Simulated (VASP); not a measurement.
# Assorted systems: equation of state

PBE, VASP 6.6.1. Volumes (times the given one): 0.91, 0.94, 0.97, 1, 1.03, 1.06, 1.09. Cutoff, mesh and other numerical settings are chosen for each system.

| System | Space group | Equilibrium volume (Å³/atom) | Bulk modulus (GPa) | Pressure derivative of the modulus | Volume at zero printed pressure (Å³/atom) |
|---|---|---|---|---|---|
| MoS₂ | R3m | 18.352 | 141.0 | 4.4 | 18.349 |
| CdS | P6_3mc | 26.191 | 53.1 | 4.6 | 26.187 |
| Ti | P6/mmm | 17.119 | 112.1 | 3.5 | 17.111 |
| AlCo | Pm-3m | 11.591 | 179.2 | 4.3 | 11.592 |
| TiCo | Pm-3m | 13.249 | 163.9 | 4.2 | 13.246 |
| TlBr | Pm-3m | 33.294 | 19.6 | 5.1 | 33.283 |
| Rb | P6_3/mmc | 91.400 | 2.8 | 3.8 | 91.440 |

Limits: noted for MoS₂, CdS, Ti, Rb: every volume keeps the cell's shape and the atoms' fractional positions, so the modulus is that of a clamped cell, stiffer than the relaxed one, above all in layered crystals.

## Input for Rb (P6_3/mmc)

INCAR:
```
SYSTEM = Rb
GGA = PE ; ISMEAR = 0
SIGMA = 0.04 ; LWAVE = .FALSE.
LCHARG = .FALSE. ; ISIF = 2
NSW = 0 ; PREC = Accurate
LASPH = .TRUE. ; LREAL = .FALSE.
ALGO = Normal ; EDIFF = 1E-7
NELM = 120 ; GGA_COMPAT = .FALSE.
ENCUT = 580
```

KPOINTS:
```
Automatic mesh
0
Gamma
  12 12 6
  0 0 0
```

POSCAR.step1:
```
Rb
1.0
    4.9307376978      0.0000000000      0.0000000000
   -2.4653688489      4.2701441056      0.0000000000
    0.0000000000      0.0000000000      8.1807940843
Rb
2
Direct
    0.6666666667      0.3333333333      0.7500000000
    0.3333333333      0.6666666667      0.2500000000
```

POSCAR.step2:
```
Rb
1.0
    4.9843368720      0.0000000000      0.0000000000
   -2.4921684360      4.3165623521      0.0000000000
    0.0000000000      0.0000000000      8.2697227262
Rb
2
Direct
    0.6666666667      0.3333333333      0.7500000000
    0.3333333333      0.6666666667      0.2500000000
```

POSCAR.step3:
```
Rb
1.0
    5.0368074318      0.0000000000      0.0000000000
   -2.5184037159      4.3620031899      0.0000000000
    0.0000000000      0.0000000000      8.3567788366
Rb
2
Direct
    0.6666666667      0.3333333333      0.7500000000
    0.3333333333      0.6666666667      0.2500000000
```

POSCAR.step4:
```
Rb
1.0
    5.0882069760      0.0000000000      0.0000000000
   -2.5441034880      4.4065165009      0.0000000000
    0.0000000000      0.0000000000      8.4420579800
Rb
2
Direct
    0.6666666667      0.3333333333      0.7500000000
    0.3333333333      0.6666666667      0.2500000000
```

POSCAR.step5:
```
Rb
1.0
    5.1385885394      0.0000000000      0.0000000000
   -2.5692942697      4.4501482147      0.0000000000
    0.0000000000      0.0000000000      8.5256481487
Rb
2
Direct
    0.6666666667      0.3333333333      0.7500000000
    0.3333333333      0.6666666667      0.2500000000
```

POSCAR.step6:
```
Rb
1.0
    5.1880010759      0.0000000000      0.0000000000
   -2.5940005379      4.4929407265      0.0000000000
    0.0000000000      0.0000000000      8.6076305640
Rb
2
Direct
    0.6666666667      0.3333333333      0.7500000000
    0.3333333333      0.6666666667      0.2500000000
```

POSCAR.step7:
```
Rb
1.0
    5.2364898777      0.0000000000      0.0000000000
   -2.6182449389      4.5349332607      0.0000000000
    0.0000000000      0.0000000000      8.6880803725
Rb
2
Direct
    0.6666666667      0.3333333333      0.7500000000
    0.3333333333      0.6666666667      0.2500000000
```

Commands (each step's output is kept before the next begins):
```
cat potpaw_PBE.64/Rb_sv/POTCAR > POTCAR
cp POSCAR.step1 POSCAR
mpirun -np 1 vasp_std > vasp.out
cp POSCAR.step2 POSCAR
mpirun -np 1 vasp_std > vasp.out
cp POSCAR.step3 POSCAR
mpirun -np 1 vasp_std > vasp.out
cp POSCAR.step4 POSCAR
mpirun -np 1 vasp_std > vasp.out
cp POSCAR.step5 POSCAR
mpirun -np 1 vasp_std > vasp.out
cp POSCAR.step6 POSCAR
mpirun -np 1 vasp_std > vasp.out
cp POSCAR.step7 POSCAR
mpirun -np 1 vasp_std > vasp.out
```

Timing: 7 timed runs behind this (PBE equation of state; inputs of 2 to 4 atoms) took 1.7 to 17 min of wall time each (median 3.2 min), on 1 to 8 MPI ranks of various AMD EPYC and Intel Xeon processors. The hosts were shared, so the times are rough.
